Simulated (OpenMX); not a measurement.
HfS2 under changes of volume

One of the cells (23.157 Å³/atom); the others are scaled copies at fixed shape and fractional positions:

```xyz
3
Lattice="3.6397 0.0000 0.0000 -1.8198 3.1520 0.0000 0.0000 0.0000 6.0556" Properties=species:S:1:pos:R:3 pbc="T T T"
Hf    0.0000    0.0000    0.0000
S     0.0000    2.1014    1.4294
S     1.8198    1.0507    4.6262
```

The cell is a database's computed one.

- Program: OpenMX 3.8.5
- Functional: PBE
- Potentials or basis: OpenMX 2013 PBE set, Hf7.0-s3p2d2, S7.0-s2p2d1, fixed grid of 36 × 36 × 72 points
- k mesh: 9 × 9 × 5
- Occupations: fermi-dirac, width 0.05 eV
- Spin: no spin polarisation

| volume (Å³/atom) | energy over the lowest point (meV/atom) | gap on the mesh (eV) | largest force (eV/Å) |
| --- | --- | --- | --- |
| 21.768 | ? | ? | ? |
| 22.231 | 38.14 | 1.05 | 1.109 |
| 22.694 | 19.45 | 1.08 | 0.819 |
| 23.157 | 7.26 | 1.10 | 0.547 |
| 23.620 | 0.96 | 1.12 | 0.295 |
| 24.084 | 0.00 | 1.13 | 0.059 |
| 24.547 | 3.92 | 1.15 | 0.161 |

**Question.** What does the run at 21.768 Å³/atom give?

**Answer.** Energy over the lowest point 63.94 meV/atom; gap on the mesh 1.02 eV; largest force 1.420 eV/Å.

Worked out: A Birch-Murnaghan fit of order 3 (a polynomial in V^(-2/3)) to the other rows has its minimum at 23.94 Å³/atom with B0 = V·E''(V) = 90 GPa and B' = 4.0 at fixed shape and positions, which overstates the stiffness. It gives 63.99 meV/atom at 21.768 Å³/atom, against the run's 63.94. A straight line through the other rows of the gap, of slope 0.967 eV per unit of ln V, extrapolates to 1.04 eV, against the run's 1.02.

Energies are extrapolated to zero smearing.

Caveats: spin-orbit coupling is left out, which moves the levels of the heavy elements; an odd mesh through Γ misses points on the zone boundary, where band edges often lie; this functional lacks dispersion, which binds the layers, so the pressure and a relaxed spacing across them are unreliable; the basis of atomic orbitals isn't converged, which shifts pressures, moduli and gaps; forces of over 1 eV/Å show positions far from the minimum, so gaps and moduli don't describe the material at rest (some runs).

Time and hardware: 7 timed runs behind this (PBE single point; inputs of 3 atoms) took 83 s to 1.8 min of wall time each (median 98 s), on one thread of Intel Xeon 6975P-C (Granite Rapids). Launch command: `openmx HfS2.dat -nt 1 > HfS2.std`. The hosts were shared with other jobs, which can slow a run.
